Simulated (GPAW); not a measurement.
Crystal: MoWSe4.

```
W Mo Se
1.0
     3.32763    0.00000    0.00000
    -1.66381    2.88181    0.00000
     0.00000    0.00000   14.32333
W Mo Se
1 1 4
Direct
  0.33333 0.66667 0.00000
  0.00000 0.00000 0.50000
  0.00000 0.00000 0.88257
  0.33333 0.66667 0.61682
  0.33333 0.66667 0.38318
  0.00000 0.00000 0.11743
```

The cell comes from a database or a generator and needn't be the stable form of this composition.

Base run:

- Program: GPAW 26.7.0
- Functional: PBEsol
- Potentials or basis: PAW data sets generated in the run's folder for this functional
- Cutoff: 600 eV
- Basis: pw
- k mesh: 7 × 7 × 2
- Occupations: fermi-dirac, width 0.05 eV
- Spin: no spin polarisation
- Hubbard terms: Mo d U = 2 eV

Its results: band gap on the k mesh 1.34 eV, indirect (least direct gap 1.57 eV); pressure -4.6 GPa; largest force 0.475 eV/Å.

The run is repeated on the same cell with these changes: hubbard terms from Mo d U = 2 eV to Mo d U = 8 eV. What comes out?

Band gap on the k mesh 1.16 eV, indirect (least direct gap 1.63 eV); pressure -4.1 GPa; largest force 0.475 eV/Å.

Caveats: spin-orbit coupling is left out, which moves the levels of the heavy elements; the mesh misses the band edges, which the band path finds closer together; this functional lacks dispersion, which binds the layers, so the pressure and a relaxed spacing across them are unreliable.

Timing: of two timed runs behind this (PBEsol+U band structure; inputs of 6 atoms), the shorter took 4.6 min of wall time and the longer 5.7 min, on one thread of Arm Neoverse V2. The hosts were shared, so the times are rough.
